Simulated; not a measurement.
(001) slab cut from the bulk of HfS, 15 Å of vacuum:

```
CELL_PARAMETERS angstrom
3.35843 0.00000 0.00000
-1.67921 2.90848 0.00000
0.00000 0.00000 26.92623
ATOMIC_POSITIONS crystal
S 0.66667 0.33333 0.27854
Hf 0.00000 0.00000 0.34181
S 0.66667 0.33333 0.40509
Hf 0.00000 0.00000 0.46836
S 0.66667 0.33333 0.53164
Hf 0.00000 0.00000 0.59491
S 0.66667 0.33333 0.65819
Hf 0.00000 0.00000 0.72146
```

Method: DFT PBEsol, scalar-relativistic, plane waves, PAW. Plane waves to 420 eV, a k mesh through Γ of 12×12×1 on the computed 8-atom cell and Gaussian smearing (0.10 eV); no spin polarisation. A dipole correction removes the field between periodic images along c.

This base run converges in 11 iterations with a largest force of 2.470 eV/Å and a work function of 4.35 eV on the top face.

One setting at a time is then changed, some of them on purpose to poor values; changes count from the base run, energies are extrapolated to zero smearing, γ keeps the base's bulk energy, atoms stay where they are, a change of functional drops any dispersion correction, and risky runs are capped at 50 to 100 iterations.

Task: What happens with functional r2SCAN (500 eV)?

Result: It converges in 11 iterations; Δφ top (eV) -0.06, largest force (eV/Å) 2.861, largest change of a force (eV/Å) 0.391.

Task: What happens with at most 5 SCF iterations?

Result: It doesn't converge (5 iterations).

Task: What happens with vacuum of 22 Å?

Result: It converges in 10 iterations; ΔE (meV/atom) 0.0, Δγ (J/m²) 0.000, Δφ top (eV) 0.00, largest force (eV/Å) 2.470, largest change of a force (eV/Å) 0.000.

Task: What happens with vacuum of 3 Å?

Result: It converges in 39 iterations; ΔE (meV/atom) -19.3, Δγ (J/m²) -0.127, largest force (eV/Å) 2.464, largest change of a force (eV/Å) 3.136. The vacuum level falls under the Fermi level and electrons spill into the vacuum, so these numbers aren't the slab's own response.

Spin-orbit coupling is left out, which matters for the bands of heavy elements. In some of the runs (vacuum 3) charge leaks into the vacuum, so their work functions can be off.

Cost: 5 runs of about 5.9 core-minutes in all, on Intel Xeon Platinum 8259CL (Skylake/Cascade Lake) (shared hosts).